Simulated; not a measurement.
Al₃Ni₂ under strain

Level of theory: DFT PBE, scalar-relativistic, plane waves, PAW. (420 eV cutoff, 12×12×8 k-mesh, Gaussian smearing of 0.10 eV, no spin polarisation)

The relaxed crystal:

```yaml
crystal:
  lattice:
    - [4.04274, 0.00000, 0.00000]
    - [-2.02137, 3.50112, 0.00000]
    - [0.00000, 0.00000, 4.90537]
  atoms:
    - { symbol: Al, position: [0.00000, 0.00000, 0.00000] }
    - { symbol: Al, position: [0.33333, 0.66667, 0.64762] }
    - { symbol: Al, position: [0.66667, 0.33333, 0.35238] }
    - { symbol: Ni, position: [0.33333, 0.66667, 0.14658] }
    - { symbol: Ni, position: [0.66667, 0.33333, 0.85342] }
```

Deformation: all cell vectors scaled alike, the atoms relaxed, all within the symmetry that the strain leaves. Energies are extrapolated to zero smearing. Stress is positive in compression, on the Cartesian axes of the cell above.

Strains computed: -3.0, -2.0, -1.0, +1.0, +2.0, +3.0 %.

Q: At which strain does the energy stand 22.2 meV/atom over the relaxed crystal with σxx = 8.97, σyy = 8.97, σzz = 9.56 GPa?

A: -2.0 %.

Wall time of the runs with 5 atoms in the input, where recorded: PBE single point, 6.4 s; PBE relaxation (6 runs), 18 to 26 s each. They ran on one thread of Intel Xeon 6975P-C (Granite Rapids). Each time covers all that its run computed. The hosts were shared, and the program was a development build.
